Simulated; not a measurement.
**BaS: from supercell energies to defect levels (Mg on the Ba site)**

These are results of DFT PBE, scalar-relativistic, plane waves, PAW, not measurements. Run with 420 eV cutoff, 2×2×2 k-mesh, shifted by half a step, Gaussian smearing of 0.01 eV, collinear spin in charge +1, -1 alone.

Host crystal, relaxed:

```cif
data_structure
_symmetry_space_group_name_H-M 'P 1'
_symmetry_Int_Tables_number 1
_cell_length_a 4.5456
_cell_length_b 4.5456
_cell_length_c 4.5456
_cell_angle_alpha 60.000
_cell_angle_beta 60.000
_cell_angle_gamma 60.000
_cell_volume 66.42
loop_
_atom_site_label
_atom_site_type_symbol
_atom_site_fract_x
_atom_site_fract_y
_atom_site_fract_z
_atom_site_occupancy
Ba1 Ba 0.00000 0.00000 0.00000 1
S1 S 0.50000 0.50000 0.50000 1
```

The Mg on the Ba site was set at (0.000, 0.000, 0.000) of the host cell, in a supercell of 32 sites (1063 Å³), relaxed at fixed cell in each charge q. The host's Kohn–Sham gap is 2.23 eV and its static dielectric constant 15.3 (mean). For each charge: the supercell's free energy over the neutral one with q electrons exchanged at the valence band top, F(q) − F(0) + qE_v; the image-charge term; and the term that aligns the potential far from the defect with the host's.

Spin-orbit coupling is left out, which matters for the bands and energies of heavy elements.

| q | F(q) − F(0) + qE_v (eV) | image charge (eV) | alignment (eV) |
| --- | --- | --- | --- |
| +1 | 0.303 | 0.133 | -0.469 |
| 0 | 0.000 | 0.000 | 0.000 |
| -1 | 2.173 | 0.133 | 0.364 |

Add the terms and find the levels between neighbouring charges, ε(q/q′) = [A(q′) − A(q)]/(q − q′), with and without the two corrections.

A(q): -0.033 eV for +1, 0.000 eV for 0, 2.670 eV for -1.
| level | corrected (eV over E_v) | uncorrected (eV) |
| --- | --- | --- |
| (+1/0) | 0.03 | -0.30 |
| (0/-1) | 2.67 | 2.17 |

As a check, a point charge in a simple cubic cell of this volume has q²αe²/(2εL) = 0.131 q² eV (e² = 14.40 eV Å, α = 2.837, L = 10.20 Å); the shape of the real cell can change it somewhat. The term grows as q², so it pushes donor levels down and acceptor levels up. The program doubts the alignment for q = +1, so levels beside it are uncertain by about that term.

Which of these charges is lowest with the Fermi level at the valence band top, at mid-gap and at the conduction band bottom?

The line A(q) + qE_F that lies lowest gives the charge: +1 at E_F = 0.00 eV, 0 at E_F = 1.12 eV, 0 at E_F = 2.23 eV. (0/-1) falls outside this Kohn–Sham gap, so the change of charge isn't reached within it; the real gap is usually wider and may hold a localised level, while a level that comes from a carrier in the host's bands only marks the band edge and moves with it. In charge +1, -1 the cell has partly filled levels, from a carrier spread over the host's bands, a defect level that the small cell broadens into a band, or a degenerate defect level that the symmetric start can't split, so the levels beside it are doubtful. In charge -1 the extra carrier may sit in the host's bands, sampled away from their edge; a term of -0.44 eV would put the level beside it at that edge (it also undoes corrections that don't apply to a spread carrier) and isn't included above. Without the alignment that the program doubts, the level (+1/0) would lie at -0.44 eV, outside the gap, so these runs don't decide whether the defect changes charge there. Charges beyond those computed could lie lower near the band edges.

The neutral defect forms at 2.84 eV with atoms taken from and returned to the elements. What are the formation energies at those three Fermi levels, and what share of sites would hold the defect at 1200 K with E_F at mid-gap, if the host still stood at that temperature?

E_f = E_f(0) + A(q) + qE_F = 2.81, 2.84, 2.84 eV. In the dilute limit the share is exp(−E_f/k_BT) = exp(−2.841/0.1034) = 1.2×10⁻¹², leaving out degeneracy and vibrational entropy. Both elements stand at their elemental potentials, a limit that the host or competing compounds often put out of reach. The small cell and the narrow Kohn–Sham gap leave errors of tenths of an eV or more, which change the share by orders of magnitude.

Run times: 7 of the runs behind this needed 3.5 to 60 s of wall time each (median 25 s), on 1 to 10 threads of Intel Xeon Platinum 8259CL (Skylake/Cascade Lake) or Intel Xeon Platinum 8375C (Ice Lake), where recorded. Among them: PBE single point, 7.5 s on 4 threads; PBE relaxation (3 runs), 40 to 60 s each on 4 threads. Launch command of the longest: `dft run input.yaml --threads 4 --pin off --max-ram 6144MiB --backend cpu --events-out ev --progress --plain --runs-dir out`. Each time covers all that its run computed. Some machines were shared, and the program was a development build.
